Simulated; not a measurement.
A first try at a calculation of the elastic constants of NbC, space group P6_3/mmc, using the DFT code, driven from Python.

Contents of `nbc.xyz`:
```text
4
Lattice="3.13617385 0.0 0.0 -1.56808692 2.71600622 0.0 0.0 0.0 5.366184" Properties=species:S:1:pos:R:3 pbc="T T T"
Nb    1.56808694    0.90533540    4.02463800
Nb   -0.00000002    1.81067082    1.34154600
C     0.00000000    0.00000000    0.00000000
C     0.00000000    0.00000000    2.68309200
```

`nbc_elastic.py`
```python
"""Elastic constants of NbC."""

import dft as az
import numpy as np

xtal = az.Crystal.from_extxyz("nbc.xyz")

job = (
    xtal.calculation()
    .functional(az.Functional.PBESOL)
    .basis(510)
    .occupations("cold", width=0.15)
    .kpoints(16, 16, 8)
)
result = job.elastic("relaxed_ion", amplitude=0.2).run()
elastic = result.elastic

C = np.asarray(elastic.c_gpa)
for i in range(6):
    for j in range(i, 6):
        if abs(C[i, j]) > 0.05:
            print(f"C{i + 1}{j + 1} = {C[i, j]:.1f} GPa")
print("smallest eigenvalue of C:", round(elastic.stability.min_eigenvalue_gpa, 1), "GPa; stable:", elastic.stability.stable)
# averaged moduli need a positive definite tensor
if elastic.stability.min_eigenvalue_gpa > 0:
    m = elastic.moduli
    print(f"K = {m.k_hill_gpa:.1f}, G = {m.g_hill_gpa:.1f}, E = {m.youngs_gpa:.1f} GPa, Poisson ratio {m.poisson:.3f}, K/G = {m.k_hill_gpa / m.g_hill_gpa:.2f}")
```

```console
$ python nbc_elastic.py
Traceback (most recent call last):
  File "nbc_elastic.py", line 15, in <module>
    result = job.elastic("relaxed_ion", amplitude=0.2).run()
  ...
dft.RefusalError: invalid value for `elastic.amplitude`: must be finite and in (0, 0.1); got 0.2
```
(Library frames cut from the traceback.)

Find the fault and give the corrected script.

The fault: amplitude far too large. The correction:

```diff
--- before
+++ after
@@ -14,3 +14,3 @@
 )
-result = job.elastic("relaxed_ion", amplitude=0.2).run()
+result = job.elastic("relaxed_ion").run()
 elastic = result.elastic
```

With that change:

Running `python nbc_elastic.py` prints:
```text
C11 = 487.1 GPa
C12 = 145.7 GPa
C13 = 159.2 GPa
C22 = 487.1 GPa
C23 = 159.2 GPa
C33 = 495.1 GPa
C44 = 74.3 GPa
C55 = 74.3 GPa
C66 = 170.7 GPa
smallest eigenvalue of C: 74.3 GPa; stable: True
K = 266.4, G = 121.3, E = 316.0 GPa, Poisson ratio 0.302, K/G = 2.20
```

Spin is left out of this run. The cell isn't relaxed first, so the values belong to this volume. A positive definite tensor excludes instabilities under uniform strain alone; phonons elsewhere in the zone can still be imaginary. This cell is a computed structure, which may not be the phase found in nature. Shear constants of a metal converge slowly with the k-point mesh and can be wrong in sign on a coarse one; the constants belong to the cell that was strained. The whole script took 15 min on 1 thread of Arm Neoverse V1 (shared host), peak memory 0.89 GiB.

(A comment or docstring line of the script was reworded after the run, the code is as it ran.)
